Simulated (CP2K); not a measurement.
# ZrO2 (I4_1/amd) in CP2K: further runs, part 2 of 2

CP2K 2026.2. The steps go on from the part before.

## (3) Band structure, LDA

File zro2_bands.inp:

```
&GLOBAL
  PROJECT zro2_bands
  RUN_TYPE ENERGY_FORCE
  PRINT_LEVEL LOW
&END GLOBAL
&FORCE_EVAL
  METHOD QS
  STRESS_TENSOR ANALYTICAL
  &DFT
    BASIS_SET_FILE_NAME BASIS_MOLOPT_UZH
    POTENTIAL_FILE_NAME GTH_POTENTIALS
    &MGRID
      CUTOFF 600
      REL_CUTOFF 60
      NGRIDS 5
    &END MGRID
    &QS
      METHOD GPW
      EPS_DEFAULT 1.0E-10
    &END QS
    &KPOINTS
      SCHEME MONKHORST-PACK 9 9 9
      GAMMA_CENTERED T
      SYMMETRY T
      SYMMETRY_BACKEND SPGLIB
    &END KPOINTS
    &SCF
      SCF_GUESS ATOMIC
      EPS_SCF 1.0E-6
      MAX_SCF 100
      ADDED_MOS 24
      CHOLESKY OFF
      EPS_EIGVAL 1.0E-7
      &DIAGONALIZATION ON
        ALGORITHM STANDARD
      &END DIAGONALIZATION
      &MIXING ON
        METHOD BROYDEN_MIXING
        ALPHA 0.4
        BETA 1.5
        NBUFFER 8
      &END MIXING
      &SMEAR ON
        METHOD FERMI_DIRAC
        ELECTRONIC_TEMPERATURE [K] 116.045
      &END SMEAR
    &END SCF
    &XC
      &XC_FUNCTIONAL
        &LDA_X
        &END LDA_X
        &LDA_C_PW
        &END LDA_C_PW
      &END XC_FUNCTIONAL
    &END XC
    &PRINT
      &KPOINTS ON
      &END KPOINTS
      &MULLIKEN ON
      &END MULLIKEN
      &MO ON
        ENERGIES T
        OCCUPATION_NUMBERS T
        &EACH
          QS_SCF 0
        &END EACH
        ADD_LAST NUMERIC
      &END MO
      &BAND_STRUCTURE
        FILE_NAME bands.bs
        ADDED_MOS 2
        &KPOINT_SET
          UNITS B_VECTOR
          NPOINTS 10
          SPECIAL_POINT GAMMA 0.00000000 0.00000000 0.00000000
          SPECIAL_POINT X -0.50000000 0.50000000 0.00000000
          SPECIAL_POINT Y -0.50000000 0.50000000 -0.07051570
          SPECIAL_POINT S -0.28525785 0.28525785 -0.28525785
          SPECIAL_POINT GAMMA 0.00000000 0.00000000 0.00000000
          SPECIAL_POINT Z 0.50000000 0.50000000 -0.50000000
          SPECIAL_POINT S1 0.28525785 0.71474215 -0.71474215
          SPECIAL_POINT N 0.00000000 0.50000000 -0.50000000
          SPECIAL_POINT P -0.25000000 0.75000000 -0.25000000
          SPECIAL_POINT Y1 0.07051570 0.92948430 -0.50000000
          SPECIAL_POINT Z 0.50000000 0.50000000 -0.50000000
        &END KPOINT_SET
        &KPOINT_SET
          UNITS B_VECTOR
          NPOINTS 10
          SPECIAL_POINT X -0.50000000 0.50000000 0.00000000
          SPECIAL_POINT P -0.25000000 0.75000000 -0.25000000
        &END KPOINT_SET
      &END BAND_STRUCTURE
    &END PRINT
  &END DFT
  &SUBSYS
    &CELL
      A 6.0530519566 0.0000000000 0.0000000000
      B 3.3896242724 5.0149661297 0.0000000000
      C -4.7213381145 -2.5074830648 2.8391782399
      PERIODIC XYZ
    &END CELL
    &COORD
      SCALED
      Zr  0.7500000000 0.2500000000 0.5000000000
      Zr  0.0000000000 0.0000000000 0.0000000000
      O   0.5483924700 0.0483924700 0.5000000000
      O   0.9516075300 0.4516075300 0.5000000000
      O   0.2016075300 0.2016075300 0.0000000000
      O   0.7983924700 0.7983924700 0.0000000000
    &END COORD
    &KIND Zr
      BASIS_SET TZVP-MOLOPT-PBE-GTH-q12
      POTENTIAL GTH-PADE-q12
    &END KIND
    &KIND O
      BASIS_SET TZVP-MOLOPT-PBE-GTH-q6
      POTENTIAL GTH-PADE-q6
    &END KIND
    &PRINT
      &ATOMIC_COORDINATES ON
      &END ATOMIC_COORDINATES
      &CELL ON
      &END CELL
    &END PRINT
  &END SUBSYS
  &PRINT
    &FORCES ON
    &END FORCES
    &STRESS_TENSOR ON
    &END STRESS_TENSOR
  &END PRINT
&END FORCE_EVAL
```

Potentials or basis: GTH_POTENTIALS Zr GTH-PADE-q12, O GTH-PADE-q6; TZVP-MOLOPT-PBE-GTH basis.

Started as:

```console
$ OMP_NUM_THREADS=1 mpirun -n 4 cp2k.psmp -i zro2_bands.inp -o zro2_bands.out
```

Run time: 77 s. Hardware: 4 MPI ranks of Arm Neoverse V2, shared host.

The run converged. Its results:

```yaml
Free_energy: -4325.7980 eV
Pressure: -6.7 GPa
Largest_force: 0.190 eV/Å
Band_gap_on_the_k_mesh: 3.76 eV, indirect (least direct gap 4.01 eV)
Band_gap_along_the_path: 3.75 eV, indirect (least direct gap 4.00 eV)
Mulliken_charges: Zr +2.10; O -1.05 e
```

Forces on the atoms (eV/Å):
```
Zr   0.000  0.000  0.000
Zr   0.000  0.000  0.000
O    0.165  0.088  0.000
O   -0.165 -0.088  0.000
O   -0.168 -0.089  0.000
O    0.168  0.089  0.000
```

Stress tensor (GPa, compression positive):
```
-6.95 -0.20  0.00
-0.20 -6.69  0.00
 0.00  0.00 -6.58
```

Levels at the corners of the path, in eV from the valence-band top:
| point | band 20 | band 21 | band 22 | band 23 | band 24 | band 25 | band 26 | band 27 | band 28 | band 29 |
| --- | --- | --- | --- | --- | --- | --- | --- | --- | --- | --- |
| Γ | -0.78 | -0.39 | -0.39 | -0.29 | -0.29 | 3.75 | 4.85 | 5.47 | 6.23 | 6.23 |
| X | -2.15 | -1.42 | -1.42 | -0.06 | -0.06 | 5.15 | 5.15 | 5.38 | 5.38 | 7.27 |
| Y | -2.24 | -1.28 | -1.28 | -0.08 | -0.08 | 5.12 | 5.12 | 5.39 | 5.39 | 7.14 |
| S | -1.47 | -0.95 | -0.71 | -0.58 | -0.35 | 5.12 | 5.20 | 5.69 | 5.86 | 6.35 |
| Γ | -0.78 | -0.39 | -0.39 | -0.29 | -0.29 | 3.75 | 4.85 | 5.47 | 6.23 | 6.23 |
| Z | -1.09 | -0.67 | -0.67 | -0.04 | -0.04 | 4.25 | 4.25 | 6.17 | 6.17 | 6.46 |
| S1 | -1.47 | -0.95 | -0.71 | -0.58 | -0.35 | 5.12 | 5.20 | 5.69 | 5.86 | 6.35 |
| N | -1.43 | -1.42 | -0.63 | -0.57 | -0.37 | 5.18 | 5.23 | 5.70 | 5.79 | 6.36 |
| P | -2.31 | -1.10 | -1.10 | -0.22 | -0.22 | 5.20 | 5.20 | 5.31 | 5.31 | 7.28 |
| Y1 | -2.24 | -1.28 | -1.28 | -0.08 | -0.08 | 5.12 | 5.12 | 5.39 | 5.39 | 7.14 |
| Z | -1.09 | -0.67 | -0.67 | -0.04 | -0.04 | 4.25 | 4.25 | 6.17 | 6.17 | 6.46 |
| X | -2.15 | -1.42 | -1.42 | -0.06 | -0.06 | 5.15 | 5.15 | 5.38 | 5.38 | 7.27 |
| P | -2.31 | -1.10 | -1.10 | -0.22 | -0.22 | 5.20 | 5.20 | 5.31 | 5.31 | 7.28 |

Caveat: Mulliken charges move with the basis; the basis of atomic orbitals isn't converged, which shifts pressures, moduli and gaps. As with any semilocal functional, this LDA gap is likely too small.

## (4) Band structure, r2SCAN

Changes to zro2_bands.inp since step 3:

```diff
@@ -10,7 +10,7 @@
     BASIS_SET_FILE_NAME BASIS_MOLOPT_UZH
-    POTENTIAL_FILE_NAME GTH_POTENTIALS
+    POTENTIAL_FILE_NAME POTENTIAL_UZH
     &MGRID
-      CUTOFF 600
+      CUTOFF 850
       REL_CUTOFF 60
-      NGRIDS 5
+      NGRIDS 4
     &END MGRID
@@ -44,3 +44,3 @@
         METHOD FERMI_DIRAC
-        ELECTRONIC_TEMPERATURE [K] 116.045
+        ELECTRONIC_TEMPERATURE [K] 1160.452
       &END SMEAR
@@ -49,6 +49,6 @@
       &XC_FUNCTIONAL
-        &LDA_X
-        &END LDA_X
-        &LDA_C_PW
-        &END LDA_C_PW
+        &MGGA_X_R2SCAN
+        &END MGGA_X_R2SCAN
+        &MGGA_C_R2SCAN
+        &END MGGA_C_R2SCAN
       &END XC_FUNCTIONAL
@@ -70,6 +70,6 @@
         FILE_NAME bands.bs
-        ADDED_MOS 2
+        ADDED_MOS 4
         &KPOINT_SET
           UNITS B_VECTOR
-          NPOINTS 10
+          NPOINTS 6
           SPECIAL_POINT GAMMA 0.00000000 0.00000000 0.00000000
@@ -88,3 +88,3 @@
           UNITS B_VECTOR
-          NPOINTS 10
+          NPOINTS 6
           SPECIAL_POINT X -0.50000000 0.50000000 0.00000000
@@ -112,8 +112,8 @@
     &KIND Zr
-      BASIS_SET TZVP-MOLOPT-PBE-GTH-q12
-      POTENTIAL GTH-PADE-q12
+      BASIS_SET TZVP-MOLOPT-SCAN-GTH-q12
+      POTENTIAL GTH-SCAN-q12
     &END KIND
     &KIND O
-      BASIS_SET TZVP-MOLOPT-PBE-GTH-q6
-      POTENTIAL GTH-PADE-q6
+      BASIS_SET TZVP-MOLOPT-SCAN-GTH-q6
+      POTENTIAL GTH-SCAN-q6
     &END KIND
```

Potentials or basis: POTENTIAL_UZH Zr GTH-SCAN-q12, O GTH-SCAN-q6; TZVP-MOLOPT-SCAN-GTH basis.

Started as:

```console
$ OMP_NUM_THREADS=1 mpirun -n 4 cp2k.psmp -i zro2_bands.inp -o zro2_bands.out
```

Run time: 3.6 min. Hardware: 4 MPI ranks of Arm Neoverse V2, shared host.

It converged, with:

| Item | Value |
| --- | --- |
| Free energy | -4292.8086 eV |
| Pressure | 1.4 GPa |
| Largest force | 0.051 eV/Å |
| Band gap on the k mesh | 4.49 eV, indirect (least direct gap 4.72 eV) |
| Band gap along the path | 4.48 eV, indirect (least direct gap 4.71 eV) |
| Mulliken charges | Zr +2.17; O -1.09 e |

Forces in eV/Å, atoms in the order of the input:
```
Zr   0.000  0.000  0.000
Zr   0.000  0.000  0.000
O    0.045  0.024  0.000
O   -0.045 -0.024  0.000
O   -0.045 -0.024  0.000
O    0.045  0.024  0.000
```

Stress tensor (GPa, compression positive):
```
1.42 0.05 0.00
0.05 1.35 0.00
0.00 0.00 1.32
```

Levels at the corners of the path, in eV from the valence-band top:
| point | band 22 | band 23 | band 24 | band 25 | band 26 | band 27 |
| --- | --- | --- | --- | --- | --- | --- |
| Γ | -0.30 | -0.30 | -0.30 | 4.48 | 5.60 | 6.31 |
| X | -1.36 | -0.06 | -0.06 | 5.90 | 5.90 | 6.09 |
| Y | -1.23 | -0.07 | -0.07 | 5.85 | 5.85 | 6.11 |
| S | -0.70 | -0.58 | -0.27 | 5.87 | 5.91 | 6.43 |
| Γ | -0.30 | -0.30 | -0.30 | 4.48 | 5.60 | 6.31 |
| Z | -0.62 | -0.02 | -0.02 | 5.00 | 5.00 | 6.95 |
| S1 | -0.70 | -0.58 | -0.27 | 5.87 | 5.91 | 6.43 |
| N | -0.63 | -0.57 | -0.29 | 5.89 | 5.98 | 6.45 |
| P | -1.06 | -0.21 | -0.21 | 5.93 | 5.93 | 6.04 |
| Y1 | -1.23 | -0.07 | -0.07 | 5.85 | 5.85 | 6.11 |
| Z | -0.62 | -0.02 | -0.02 | 5.00 | 5.00 | 6.95 |
| X | -1.36 | -0.06 | -0.06 | 5.90 | 5.90 | 6.09 |
| P | -1.06 | -0.21 | -0.21 | 5.93 | 5.93 | 6.04 |

Caveat: Mulliken charges move with the basis; the basis of atomic orbitals isn't converged, which shifts pressures, moduli and gaps. r2SCAN opens gaps a little over a GGA but as a rule still falls short of measured ones.

## (5) Band structure, TB-mBJ

Changes to zro2_bands.inp since step 4:

```diff
@@ -2,3 +2,3 @@
   PROJECT zro2_bands
-  RUN_TYPE ENERGY_FORCE
+  RUN_TYPE ENERGY
   PRINT_LEVEL LOW
@@ -7,3 +7,2 @@
   METHOD QS
-  STRESS_TENSOR ANALYTICAL
   &DFT
@@ -44,3 +43,3 @@
         METHOD FERMI_DIRAC
-        ELECTRONIC_TEMPERATURE [K] 1160.452
+        ELECTRONIC_TEMPERATURE [K] 116.045
       &END SMEAR
@@ -49,6 +48,6 @@
       &XC_FUNCTIONAL
-        &MGGA_X_R2SCAN
-        &END MGGA_X_R2SCAN
-        &MGGA_C_R2SCAN
-        &END MGGA_C_R2SCAN
+        &MGGA_X_TB09
+        &END MGGA_X_TB09
+        &LDA_C_PW
+        &END LDA_C_PW
       &END XC_FUNCTIONAL
@@ -70,6 +69,6 @@
         FILE_NAME bands.bs
-        ADDED_MOS 4
+        ADDED_MOS 6
         &KPOINT_SET
           UNITS B_VECTOR
-          NPOINTS 6
+          NPOINTS 10
           SPECIAL_POINT GAMMA 0.00000000 0.00000000 0.00000000
@@ -88,3 +87,3 @@
           UNITS B_VECTOR
-          NPOINTS 6
+          NPOINTS 10
           SPECIAL_POINT X -0.50000000 0.50000000 0.00000000
@@ -103,17 +102,16 @@
     &COORD
-      SCALED
-      Zr  0.7500000000 0.2500000000 0.5000000000
+      Zr  3.0265259783 0.0000000000 1.4195891199
       Zr  0.0000000000 0.0000000000 0.0000000000
-      O   0.5483924700 0.0483924700 0.5000000000
-      O   0.9516075300 0.4516075300 0.5000000000
-      O   0.2016075300 0.2016075300 0.0000000000
-      O   0.7983924700 0.7983924700 0.0000000000
+      O   1.1228113472 -1.0110549344 1.4195891199
+      O   4.9302406094 1.0110549345 1.4195891199
+      O   1.9037146311 1.0110549344 0.0000000000
+      O   7.5389615979 4.0039111953 0.0000000000
     &END COORD
     &KIND Zr
-      BASIS_SET TZVP-MOLOPT-SCAN-GTH-q12
-      POTENTIAL GTH-SCAN-q12
+      BASIS_SET TZVP-MOLOPT-PBE-GTH-q12
+      POTENTIAL GTH-PBE-q12
     &END KIND
     &KIND O
-      BASIS_SET TZVP-MOLOPT-SCAN-GTH-q6
-      POTENTIAL GTH-SCAN-q6
+      BASIS_SET TZVP-MOLOPT-PBE-GTH-q6
+      POTENTIAL GTH-PBE-q6
     &END KIND
@@ -124,2 +122,4 @@
       &END CELL
+      &SYMMETRY ON
+      &END SYMMETRY
     &END PRINT
@@ -129,4 +129,2 @@
     &END FORCES
-    &STRESS_TENSOR ON
-    &END STRESS_TENSOR
   &END PRINT
```

Potentials or basis: POTENTIAL_UZH Zr GTH-PBE-q12, O GTH-PBE-q6; TZVP-MOLOPT-PBE-GTH basis.

Started as:

```console
$ OMP_NUM_THREADS=1 mpirun -n 4 cp2k.psmp -i zro2_bands.inp -o zro2_bands.out
```

It took 5.6 min on 4 MPI ranks of Arm Neoverse V2, shared host.

It converged, with:

```yaml
Band_gap_on_the_k_mesh: 4.11 eV, indirect (least direct gap 4.36 eV)
Band_gap_along_the_path: 4.11 eV, indirect (least direct gap 4.35 eV)
Mulliken_charges: Zr +2.77; O -1.38 e
```

Levels at the corners of the path, in eV from the valence-band top:
```
point  band 21  band 22  band 23  band 24  band 25  band 26  band 27  band 28
    Γ    -0.33    -0.33    -0.30    -0.30     4.11     5.18     6.36     6.68
    X    -1.36    -1.36    -0.06    -0.06     5.55     5.55     5.81     5.81
    Y    -1.24    -1.24    -0.08    -0.08     5.52     5.52     5.81     5.81
    S    -0.94    -0.72    -0.57    -0.31     5.54     5.62     6.05     6.26
    Γ    -0.33    -0.33    -0.30    -0.30     4.11     5.18     6.36     6.68
    Z    -0.65    -0.65    -0.04    -0.04     4.60     4.60     6.67     6.67
   S1    -0.94    -0.72    -0.57    -0.31     5.54     5.62     6.05     6.26
    N    -1.40    -0.61    -0.59    -0.33     5.61     5.64     6.08     6.21
    P    -1.08    -1.08    -0.20    -0.20     5.65     5.65     5.70     5.70
   Y1    -1.24    -1.24    -0.08    -0.08     5.52     5.52     5.81     5.81
    Z    -0.65    -0.65    -0.04    -0.04     4.60     4.60     6.67     6.67
    X    -1.36    -1.36    -0.06    -0.06     5.55     5.55     5.81     5.81
    P    -1.08    -1.08    -0.20    -0.20     5.65     5.65     5.70     5.70
```

Caveat: Mulliken charges move with the basis; this is a model potential without an energy functional, so only levels have meaning; the potentials were made for another functional, which shifts forces and pressure; the basis of atomic orbitals isn't converged, which shifts pressures, moduli and gaps.

## (6) Summary

| level | potentials or basis | smearing | EPS_DEFAULT | NGRIDS | points a segment of the path (NPOINTS) | bands added on the path | CUTOFF of the grids | gap on the mesh (eV) | pressure (GPa) | largest force (eV/Å) |
| --- | --- | --- | --- | --- | --- | --- | --- | --- | --- | --- |
| PBEsol | POTENTIAL_UZH Zr GTH-PBE-q12, O GTH-PBE-q6; TZVP-MOLOPT-PBE-GTH basis | fermi-dirac 0.05 eV | 1.0E-9 | 4 | 6 | 2 | 600 Ry | 3.88 | -0.1 | 0.10 |
| LDA | GTH_POTENTIALS Zr GTH-PADE-q12, O GTH-PADE-q6; TZVP-MOLOPT-PBE-GTH basis | fermi-dirac 0.01 eV | 1.0E-10 | 5 | 10 | 2 | 600 Ry | 3.76 | -6.7 | 0.19 |
| r2SCAN | POTENTIAL_UZH Zr GTH-SCAN-q12, O GTH-SCAN-q6; TZVP-MOLOPT-SCAN-GTH basis | fermi-dirac 0.1 eV | 1.0E-10 | 4 | 6 | 4 | 850 Ry | 4.49 | 1.4 | 0.05 |
| TB-mBJ | POTENTIAL_UZH Zr GTH-PBE-q12, O GTH-PBE-q6; TZVP-MOLOPT-PBE-GTH basis | fermi-dirac 0.01 eV | 1.0E-10 | 4 | 10 | 6 | 850 Ry | 4.11 | - | - |

Alike in all rows: task band structure; no spin polarisation; cell as given; k mesh 9 × 9 × 9.

Caveats: the basis of atomic orbitals isn't converged, which shifts pressures, moduli and gaps; the potentials were made for another functional, which shifts forces and pressure (some runs); this is a model potential without an energy functional, so only levels have meaning (some runs).

Absolute energies hang on the potentials; compare differences alone.
